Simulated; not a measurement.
Here is a calculation.

File input.yaml:

```yaml
crystal:
  lattice:
    - [0.0, 2.647993, 2.647993]
    - [2.647993, 0.0, 2.647993]
    - [2.647993, 2.647993, 0.0]
  atoms:
    - { symbol: "Y", position: [0.0, 0.0, 0.0] }
    - { symbol: "N", position: [0.25, 0.25, 0.25] }
hamiltonian:
  xc: pbesol
  pseudopotentials: { kind: paw }
  dispersion: d3bj
kpoints:
  mp_grid: { grid: [9, 9, 9] }
scf:
  occupations: { method: fermi_dirac, width: 0.05 }
output:
  forces: true
  stress: true
  eigenvalues: true
relax:
  f_tol: 0.01
  max_steps: 40
  cell: { stress_tol: 0.05 }
```

Potentials or basis: built-in PAW.

Launch:

```sh
$ dft run input.yaml --threads 2 --pin off --max-ram 5632MiB --backend cpu --events-out ev --progress --plain --runs-dir out
```

Q: Predict the band gap on the k mesh.

A: 2.15 eV, indirect (least direct gap 2.27 eV).

Q: What does it give for the relaxed volume?

A: 17.48 Å³/atom.

Final structure:
```xyz
2
Lattice="0.0000 2.5952 2.5952 2.5952 0.0000 2.5952 2.5952 2.5952 0.0000" Properties=species:S:1:pos:R:3 pbc="T T T"
Y     0.0000    0.0000    0.0000
N     1.2976    1.2976    1.2976
```

Caveat: odd divisions of the mesh miss points on the zone boundary, where band edges often lie, so the gap on the mesh can be too wide; the plane-wave basis is chosen anew once the cell has moved, so the energies of steps on either side of that aren't comparable; the PAW data sets come from PBE, with cores solved anew for the run's functional, which leaves a small shift of forces and pressure. As with any semilocal functional, this PBEsol gap is likely too small.

The PBEsol+D3(BJ) cell relaxation behind this (2 atoms in its input) took 7.3 s on 2 threads of Arm Neoverse V2, with a peak memory of 0.31 GiB. The host was shared, so the time is rough. The program was a development build.
